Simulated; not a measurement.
# SnS (Fm-3m): equation of state

Aim: energy against volume of SnS in PBE, for its equilibrium volume and stiffness.

All numbers are computed with an electronic-structure code; they aren't measurements. Logs are shortened: lines on timing, memory, paths and dates and some standing lists are left out, and cuts for length are marked.

## (1) The structure

It takes space group Fm-3m (No. 225, cubic). Conventional cell: a = 5.800 Å, b = 5.800 Å, c = 5.800 Å, α = 90.00°, β = 90.00°, γ = 90.00°. Sn (site symmetry m-3m) has 6 S at 2.90 Å as nearest neighbours. S (site symmetry m-3m) is surrounded by 6 Sn at 2.90 Å.

Measurements of this composition are mostly on another form, of space group No. 62.

## (2) Single point, PBE, 22.93 Å³/atom (volume scaled by 0.94)

File input.yaml:

```yaml
crystal:
  lattice:
    - [0.0, 2.8407997153, 2.8407997153]
    - [2.8407997153, 0.0, 2.8407997153]
    - [2.8407997153, 2.8407997153, 0.0]
  atoms:
    - { symbol: Sn, position: [0.5, 0.5, 0.5] }
    - { symbol: S, position: [0.0, 0.0, 0.0] }
hamiltonian:
  xc: pbe
  pseudopotentials: { kind: paw }
kpoints:
  mp_grid: { grid: [8, 8, 8] }
scf:
  occupations: { method: fermi_dirac, width: 0.05 }
output:
  forces: true
  stress: true
  eigenvalues: true
```

Potentials or basis: built-in PAW.

Launch:

```
> dft run input.yaml --threads 1 --pin off --max-ram 2560MiB --backend cpu --events-out ev --progress --plain --runs-dir out
```

Output:

```text
Warning: RAYON_NUM_THREADS=1 ignored (pool sized by the plan → 1); use --threads N
Engine: dft, x86_64-unknown-linux-gnu
Pseudopotentials: kind: paw
Pseudopotential: Sn, paw, valence charge 14, recommended cutoff 420 eV (normal), Sn.paw
Pseudopotential: S, paw, valence charge 6, recommended cutoff 420 eV (normal), S.paw
Functional definition: PBE
  parameter kappa = 0.804
  parameter beta = 0.06672455060314922
  exchange = pbe_x(kappa = kappa, mu = beta*pi^2/3)
  correlation = pbe_c(beta = beta)
Crystal: 2 atoms, lattice volume = 45.851 Å³
Basis set: ecut = 420 eV, 893 PW (Γ), exchange–correlation on 54×54×54 points (8 copies of the dense FFT grid, shifted against one another)
Bands: 14, of which v1, the nominal top of the filled ones, is band 10 counted from 1 (9 counted from 0)
Symmetry: 48 space group operations
Space group: Fm-3m (ITA 225), of the structure as read, at distance tolerance 3.6e-5 Å
k-points: 29 of 512
Non-local potential: Sn, projectors of the file, l = 0: 2, l = 1: 2, l = 2: 2, l = 3: 2
Non-local potential: S, projectors of the file, l = 0: 2, l = 1: 2, l = 2: 2
PAW form: soft (Blöchl's): semilocal exchange-correlation on the pseudo side does not see the compensation charge
PAW one-centre angular grid: Sn, 590 points (default); XC on 64 Gauss nodes
PAW one-centre angular grid: S, 110 points (default); XC on 64 Gauss nodes
Initial density: superposition of atomic densities (neutral atoms: chi_scale 0, normalization atom), corrected by the library's trained network
Initial wavefunctions: pseudopotential atomic-orbital guess
Functional: x = pbe(κ = 0.804, μ = 0.2195149727645171), c = pbe(β = 0.06672455060314922)
SCF iter   1: F=—  HF=-6927.039021 eV  |F-HF|=—  |Δ(HF+E_count)|=         —  Δρ=7.01e-4  dr2=2.35e-4  ethr=1.77e-3  ⟨swp⟩=5.9  Hψ=2338  notcnv=0
preconditioner: auto → none  [insulator: Δε(μ)=0.708 eV  Ē_g=17.792 eV  σ=0.050 eV  W_gap=1.00  n_scr=14 (ndim 8)  ℏωp=24.5 eV  f_vac=0.000  D(μ)=0.00/eV (n_scr^D=0)  ε∞_Penn≈2.9]
SCF iter   2: F=—  HF=-6927.037905 eV  |F-HF|=—  |Δ(HF+E_count)|=   1.12e-3  Δρ=4.20e-4  dr2=5.93e-5  ethr=1.17e-6  ⟨swp⟩=2.8  Hψ=975  notcnv=0
SCF iter   3: F=—  HF=-6927.037896 eV  |F-HF|=—  |Δ(HF+E_count)|=   9.36e-6  Δρ=1.41e-4  dr2=5.94e-6  ethr=2.97e-7  ⟨swp⟩=2.0  Hψ=691  notcnv=0
SCF iter   4: F=—  HF=-6927.037908 eV  |F-HF|=—  |Δ(HF+E_count)|=   1.24e-5  Δρ=5.15e-5  dr2=1.22e-6  ethr=2.97e-8  ⟨swp⟩=2.0  Hψ=543  notcnv=0
iter 5 did not close the SCF: its close was put off for the readings that it lacked (scf_convergence_deferred on its scf_iter line)
SCF iter   5: F=-6927.037908 eV  HF=-6927.037908 eV  |F-HF|=2.91e-9  |Δ(HF+E_count)|=   3.54e-7  Δρ=3.04e-6  dr2=4.82e-9  ethr=6.12e-9  ⟨swp⟩=2.0  Hψ=693  notcnv=0
SCF iter   6: F=-6927.037908 eV  HF=-6927.037908 eV  |F-HF|=7.93e-10  |Δ(HF+E_count)|=  4.59e-10  Δρ=1.16e-6  dr2=7.20e-10  ethr=2.41e-11  ⟨swp⟩=2.0  Hψ=1434  notcnv=0
SCF 1 converged in 6 iterations: F = -6927.037908 eV  dr2 = 7.20e-10
SCF converged after 6 iterations
Free energy (F): -6927.037908 eV
Harris-Foulkes:  -6927.037908 eV  (|F-HF|=7.93e-10)
Internal energy: -6927.037873 eV  (E = F + TS)
E sigma→0 (E₀):  -6927.037890 eV
Entropy (-TS):   -0.000035 eV (-0.017 meV/atom)
Fermi energy:    9.846259 eV
--- Per-component energies (eV) ---
  E_band       = -85.090159
  E_kinetic    = 292.967472
  E_local      = -1008.903189  (includes V_loc(G=0)·N_el)
  E_nonlocal   = -4.148619
  E_hartree    = 587.013223
  E_xc         = -481.324155
  E_vxc        = -185.194137  (∫ρ·V_xc dr)
  E_paw        = -4732.722441  (= ΣΔE_a)
  E_vpaw       = -353.836863  (= ΣTr[D̂ρ^β])
  E_aug_tail   = 0.000001  (compensation charges beyond the density's cutoff)
  E_ewald      = -1579.920164
  E_smearing   = -0.000035  (= −TS)
  E_closure    = 0.000000  (closes the sum)
  Σ components = -6927.037908   (vs F -6927.037908, Δ=0.00e0)
--- Forces (eV/Å), atoms counted from 1 ---
  atom   1  Sn     0.00000000     0.00000000     0.00000000
  atom   2  S     -0.00000000    -0.00000000     0.00000000
  max |Σ_I F_I| component: 2.60e-29 eV/Å
--- Stress (GPa, compression-positive) ---
        5.448358      -0.000000      -0.000000
        0.000000       5.448358       0.000000
        0.000000      -0.000000       5.448358
  P = ⅓ Tr σ = 5.4484 GPa (54.484 kbar)
--- Band table (eV; the first three rows and the last of 29) ---
  k-point 0: bands = ["-12.0755", "-12.0755", "-12.0755", "-12.0689", "-12.0689", "-4.9322", "4.9806", "6.7548", "6.7548", "6.7548", "14.6829", "14.6829", "14.6829", "15.3899"]
  k-point 1: bands = ["-12.0749", "-12.0742", "-12.0742", "-12.0686", "-12.0686", "-4.7930", "4.0526", "6.7744", "6.7744", "7.5442", "13.4389", "13.6548", "13.6548", "15.6869"]
  k-point 2: bands = ["-12.0780", "-12.0780", "-12.0735", "-12.0611", "-12.0611", "-4.4102", "2.6337", "6.8395", "6.8395", "8.5538", "11.9799", "12.2913", "12.2913", "16.0153"]
  k-point 28: bands = ["-12.1064", "-12.0664", "-12.0657", "-12.0657", "-12.0415", "-3.2224", "2.4135", "4.0943", "4.0943", "8.5145", "11.3879", "14.0783", "14.0783", "17.4619"]
```

Wall time 0.69 s (1 thread of INTEL XEON PLATINUM 8581C at 2.30GHz (Emerald Rapids), shared host); peak memory 0.35 GiB.

What came out:

* Free energy: -6927.0379 eV
* Pressure: 5.4 GPa
* Band gap on the k mesh: 0.71 eV, indirect (least direct gap 0.85 eV)

Caveat: spin-orbit coupling is left out, which moves the levels of the heavy elements.

## (3) Single point, PBE, 23.41 Å³/atom (volume scaled by 0.96)

Changes to input.yaml since step 2:

```diff
@@ -2,5 +2,5 @@
   lattice:
-    - [0.0, 2.8407997153, 2.8407997153]
-    - [2.8407997153, 0.0, 2.8407997153]
-    - [2.8407997153, 2.8407997153, 0.0]
+    - [0.0, 2.8608060062, 2.8608060062]
+    - [2.8608060062, 0.0, 2.8608060062]
+    - [2.8608060062, 2.8608060062, 0.0]
   atoms:
```

Potentials or basis: built-in PAW.

Launch:

```
> dft run input.yaml --threads 1 --pin off --max-ram 2560MiB --backend cpu --events-out ev --progress --plain --runs-dir out
```

Output:

```text
Warning: RAYON_NUM_THREADS=1 ignored (pool sized by the plan → 1); use --threads N
[... 9 set-up lines as earlier in the session ...]
Crystal: 2 atoms, lattice volume = 46.827 Å³
Basis set: ecut = 420 eV, 941 PW (Γ), exchange–correlation on 60×60×60 points (8 copies of the dense FFT grid, shifted against one another)
Bands: 14, of which v1, the nominal top of the filled ones, is band 10 counted from 1 (9 counted from 0)
[... 2 set-up lines as earlier in the session ...]
k-points: 29 of 512
[... 8 set-up lines as earlier in the session ...]
SCF iter   1: F=—  HF=-6927.067649 eV  |F-HF|=—  |Δ(HF+E_count)|=         —  Δρ=6.00e-4  dr2=1.40e-4  ethr=1.77e-3  ⟨swp⟩=5.9  Hψ=2333  notcnv=0
preconditioner: auto → none  [insulator: Δε(μ)=0.684 eV  Ē_g=17.720 eV  σ=0.050 eV  W_gap=1.00  n_scr=14 (ndim 8)  ℏωp=24.3 eV  f_vac=0.000  D(μ)=0.00/eV (n_scr^D=0)  ε∞_Penn≈2.9]
SCF iter   2: F=—  HF=-6927.066335 eV  |F-HF|=—  |Δ(HF+E_count)|=   1.31e-3  Δρ=3.96e-4  dr2=5.11e-5  ethr=7.02e-7  ⟨swp⟩=3.0  Hψ=991  notcnv=0
SCF iter   3: F=—  HF=-6927.066358 eV  |F-HF|=—  |Δ(HF+E_count)|=   2.28e-5  Δρ=1.39e-4  dr2=4.83e-6  ethr=2.55e-7  ⟨swp⟩=2.0  Hψ=688  notcnv=0
SCF iter   4: F=—  HF=-6927.066371 eV  |F-HF|=—  |Δ(HF+E_count)|=   1.29e-5  Δρ=5.26e-5  dr2=1.02e-6  ethr=2.42e-8  ⟨swp⟩=2.5  Hψ=636  notcnv=0
SCF iter   5: F=—  HF=-6927.066373 eV  |F-HF|=—  |Δ(HF+E_count)|=   1.53e-6  Δρ=1.92e-5  dr2=1.93e-7  ethr=5.12e-9  ⟨swp⟩=2.1  Hψ=544  notcnv=0
SCF iter   6: F=-6927.066373 eV  HF=-6927.066373 eV  |F-HF|=1.60e-8  |Δ(HF+E_count)|=   3.93e-8  Δρ=4.83e-6  dr2=1.38e-8  ethr=5.00e-10  ⟨swp⟩=5.3  Hψ=1632  notcnv=0
SCF 1 converged in 6 iterations: F = -6927.066373 eV  dr2 = 1.38e-8
SCF converged after 6 iterations
Free energy (F): -6927.066373 eV
Harris-Foulkes:  -6927.066373 eV  (|F-HF|=1.60e-8)
Internal energy: -6927.066336 eV  (E = F + TS)
E sigma→0 (E₀):  -6927.066354 eV
Entropy (-TS):   -0.000037 eV (-0.018 meV/atom)
Fermi energy:    9.535345 eV
--- Per-component energies (eV) ---
  E_band       = -90.523702
  E_kinetic    = 292.320049
  E_local      = -1025.121974  (includes V_loc(G=0)·N_el)
  E_nonlocal   = -4.222484
  E_hartree    = 592.514971
  E_xc         = -481.062779
  E_vxc        = -184.830056  (∫ρ·V_xc dr)
  E_paw        = -4732.622710  (= ΣΔE_a)
  E_vpaw       = -353.693550  (= ΣTr[D̂ρ^β])
  E_aug_tail   = 0.000001  (compensation charges beyond the density's cutoff)
  E_ewald      = -1568.871410
  E_smearing   = -0.000037  (= −TS)
  E_closure    = 0.000000  (closes the sum)
  Σ components = -6927.066373   (vs F -6927.066373, Δ=0.00e0)
--- Forces (eV/Å), atoms counted from 1 ---
  atom   1  Sn     0.00000000    -0.00000000     0.00000000
  atom   2  S     -0.00000000     0.00000000     0.00000000
  max |Σ_I F_I| component: 4.29e-29 eV/Å
--- Stress (GPa, compression-positive) ---
        3.926038       0.000000      -0.000000
       -0.000000       3.926038      -0.000000
        0.000000       0.000000       3.926038
  P = ⅓ Tr σ = 3.9260 GPa (39.260 kbar)
--- Band table (eV; the first three rows and the last of 29) ---
  k-point 0: bands = ["-12.3872", "-12.3872", "-12.3872", "-12.3798", "-12.3798", "-5.0756", "4.5874", "6.5168", "6.5168", "6.5168", "14.2720", "14.2720", "14.2720", "15.1169"]
  k-point 1: bands = ["-12.3866", "-12.3857", "-12.3857", "-12.3798", "-12.3798", "-4.9410", "3.7336", "6.5360", "6.5360", "7.2395", "13.0854", "13.2956", "13.2956", "15.3714"]
  k-point 2: bands = ["-12.3885", "-12.3885", "-12.3853", "-12.3735", "-12.3735", "-4.5720", "2.3786", "6.5994", "6.5994", "8.2131", "11.6314", "11.9687", "11.9687", "15.6963"]
  k-point 28: bands = ["-12.4132", "-12.3781", "-12.3781", "-12.3773", "-12.3560", "-3.4456", "2.1740", "3.9243", "3.9243", "8.1958", "11.0557", "13.7436", "13.7436", "17.0648"]
```

Wall time 0.71 s (1 thread of INTEL XEON PLATINUM 8581C at 2.30GHz (Emerald Rapids), shared host); peak memory 0.36 GiB.

What came out:

```yaml
Free_energy: -6927.0664 eV
Pressure: 3.9 GPa
Band_gap_on_the_k_mesh: 0.68 eV, indirect (least direct gap 0.84 eV)
```

Caveat: spin-orbit coupling is left out, which moves the levels of the heavy elements.

## (4) Single point, PBE, 23.90 Å³/atom (volume scaled by 0.98)

Changes to input.yaml since step 3:

```diff
@@ -2,5 +2,5 @@
   lattice:
-    - [0.0, 2.8608060062, 2.8608060062]
-    - [2.8608060062, 0.0, 2.8608060062]
-    - [2.8608060062, 2.8608060062, 0.0]
+    - [0.0, 2.8805363263, 2.8805363263]
+    - [2.8805363263, 0.0, 2.8805363263]
+    - [2.8805363263, 2.8805363263, 0.0]
   atoms:
```

Launch:

```
> dft run input.yaml --threads 1 --pin off --max-ram 2560MiB --backend cpu --events-out ev --progress --plain --runs-dir out
```

It took 0.7 s on 1 thread of INTEL XEON PLATINUM 8581C at 2.30GHz (Emerald Rapids), shared host; peak memory 0.35 GiB.

The run converged. Its results:

| Property | Result |
| --- | --- |
| Free energy | -6927.0860 eV |
| Pressure | 2.5 GPa |
| Band gap on the k mesh | 0.66 eV, indirect (least direct gap 0.73 eV) |

Caveat: spin-orbit coupling is left out, which moves the levels of the heavy elements.

## (5) Single point, PBE, 24.39 Å³/atom

Changes to input.yaml since step 4:

```diff
@@ -2,5 +2,5 @@
   lattice:
-    - [0.0, 2.8805363263, 2.8805363263]
-    - [2.8805363263, 0.0, 2.8805363263]
-    - [2.8805363263, 2.8805363263, 0.0]
+    - [0.0, 2.9, 2.9]
+    - [2.9, 0.0, 2.9]
+    - [2.9, 2.9, 0.0]
   atoms:
@@ -19 +19,5 @@
   eigenvalues: true
+  write_density: true
+  write_potential: true
+  elf: true
+  volumetric_format: npy
```

Launch:

```
> dft run input.yaml --threads 1 --pin off --max-ram 2560MiB --backend cpu --events-out ev --progress --plain --runs-dir out
```

Wall time 0.93 s (1 thread of INTEL XEON PLATINUM 8581C at 2.30GHz (Emerald Rapids), shared host); peak memory 0.36 GiB.

Results (log left out):

```
Free energy            : -6927.0977 eV
Pressure               : 1.3 GPa
Band gap on the k mesh : 0.63 eV, direct
```

Caveat: spin-orbit coupling is left out, which moves the levels of the heavy elements.

## (6) Single point, PBE, 24.88 Å³/atom (volume scaled by 1.02)

Changes to input.yaml since step 5:

```diff
@@ -2,5 +2,5 @@
   lattice:
-    - [0.0, 2.9, 2.9]
-    - [2.9, 0.0, 2.9]
-    - [2.9, 2.9, 0.0]
+    - [0.0, 2.9192058577, 2.9192058577]
+    - [2.9192058577, 0.0, 2.9192058577]
+    - [2.9192058577, 2.9192058577, 0.0]
   atoms:
@@ -19,5 +19 @@
   eigenvalues: true
-  write_density: true
-  write_potential: true
-  elf: true
-  volumetric_format: npy
```

Potentials or basis: built-in PAW.

Launch:

```
> dft run input.yaml --threads 1 --pin off --max-ram 2560MiB --backend cpu --events-out ev --progress --plain --runs-dir out
```

Run time: 0.71 s. Hardware: 1 thread of INTEL XEON PLATINUM 8581C at 2.30GHz (Emerald Rapids), shared host; peak memory 0.34 GiB.

Results (log left out):

```yaml
Free_energy: -6927.1021 eV
Pressure: 0.2 GPa
Band_gap_on_the_k_mesh: 0.53 eV, direct
```

Caveat: spin-orbit coupling is left out, which moves the levels of the heavy elements.

## (7) Single point, PBE, 25.36 Å³/atom (volume scaled by 1.04)

Changes to input.yaml since step 6:

```diff
@@ -2,5 +2,5 @@
   lattice:
-    - [0.0, 2.9192058577, 2.9192058577]
-    - [2.9192058577, 0.0, 2.9192058577]
-    - [2.9192058577, 2.9192058577, 0.0]
+    - [0.0, 2.9381622711, 2.9381622711]
+    - [2.9381622711, 0.0, 2.9381622711]
+    - [2.9381622711, 2.9381622711, 0.0]
   atoms:
```

Launch:

```
> dft run input.yaml --threads 1 --pin off --max-ram 2560MiB --backend cpu --events-out ev --progress --plain --runs-dir out
```

Wall time 0.73 s (1 thread of INTEL XEON PLATINUM 8581C at 2.30GHz (Emerald Rapids), shared host); peak memory 0.35 GiB.

The run converged. Its results:

```
Free energy            : -6927.1000 eV
Pressure               : -0.8 GPa
Band gap on the k mesh : 0.44 eV, direct
```

Caveat: spin-orbit coupling is left out, which moves the levels of the heavy elements.

## (8) Single point, PBE, 25.85 Å³/atom (volume scaled by 1.06)

Changes to input.yaml since step 7:

```diff
@@ -2,5 +2,5 @@
   lattice:
-    - [0.0, 2.9381622711, 2.9381622711]
-    - [2.9381622711, 0.0, 2.9381622711]
-    - [2.9381622711, 2.9381622711, 0.0]
+    - [0.0, 2.956877185, 2.956877185]
+    - [2.956877185, 0.0, 2.956877185]
+    - [2.956877185, 2.956877185, 0.0]
   atoms:
```

Launch:

```
> dft run input.yaml --threads 1 --pin off --max-ram 2560MiB --backend cpu --events-out ev --progress --plain --runs-dir out
```

Run time: 0.74 s. Hardware: 1 thread of INTEL XEON PLATINUM 8581C at 2.30GHz (Emerald Rapids), shared host; peak memory 0.36 GiB.

The run converged. Its results:

```
Free energy            : -6927.0920 eV
Pressure               : -1.8 GPa
Band gap on the k mesh : 0.36 eV, direct
```

Caveat: spin-orbit coupling is left out, which moves the levels of the heavy elements.

## (9) Equation of state, PBE

Potentials or basis: built-in PAW.

No new run: the results of the series are fitted here.

What came out:

```yaml
Equilibrium_volume: 24.96 Å³/atom
Bulk_modulus: 54 GPa
Pressure_derivative_of_the_bulk_modulus: 4.1
```

Energy against volume, from the lowest point:
```tsv
volume (Å³/atom)	energy (meV/atom)
22.926	32.10
23.413	17.87
23.901	8.04
24.389	2.22
24.877	0.00
25.365	1.05
25.852	5.07
```

PBE usually gives volumes a little too large and moduli too small. Zero-point motion and thermal expansion aren't in these numbers.
